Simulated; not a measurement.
Here is a calculation.

File input.yaml:

```yaml
crystal:
  lattice:
    - [3.9, 0.0, 0.0]
    - [0.0, 3.9, 0.0]
    - [0.0, 0.0, 3.9]
  atoms:
    - { symbol: Pt, position: [0.5, 0.5, 0.0] }
    - { symbol: Pt, position: [0.5, 0.0, 0.5] }
    - { symbol: Pt, position: [0.0, 0.5, 0.5] }
    - { symbol: Mn, position: [0.0, 0.0, 0.0], spin: 2.0 }
hamiltonian:
  xc: pbesol
  pseudopotentials: { kind: paw }
magnetization:
  spin_polarized: true
  initial_magnetization: 2.0
  spin_locking: { lock_magnetization: hard }
kpoints:
  mp_grid: { grid: [6, 6, 6] }
scf:
  occupations: { method: fermi_dirac, width: 0.05 }
  lower_state_search: "off"
output:
  forces: true
  stress: true
  eigenvalues: true
```

Potentials or basis: built-in PAW.

Launch:

```sh
$ dft run input.yaml --threads 2 --pin off --max-ram 5632MiB --backend cpu --events-out ev --progress --plain --runs-dir out
```

Estimate the pressure.

-8.2 GPa.

Caveat: the total moment is fixed, so each spin has its own Fermi level; the PAW data sets come from PBE, with cores solved anew for the run's functional, which leaves a small shift of forces and pressure; the thresholds are loose for stress. The run has no spin-orbit coupling, so splittings on Pt are missing.

Time and hardware: the PBEsol single point behind this (4 atoms in its input) took 8.2 s on 2 threads of Intel Xeon at 2.5 GHz (Skylake/Cascade Lake), with a peak memory of 0.41 GiB. The host was shared, so the time is rough. The program was a development build.
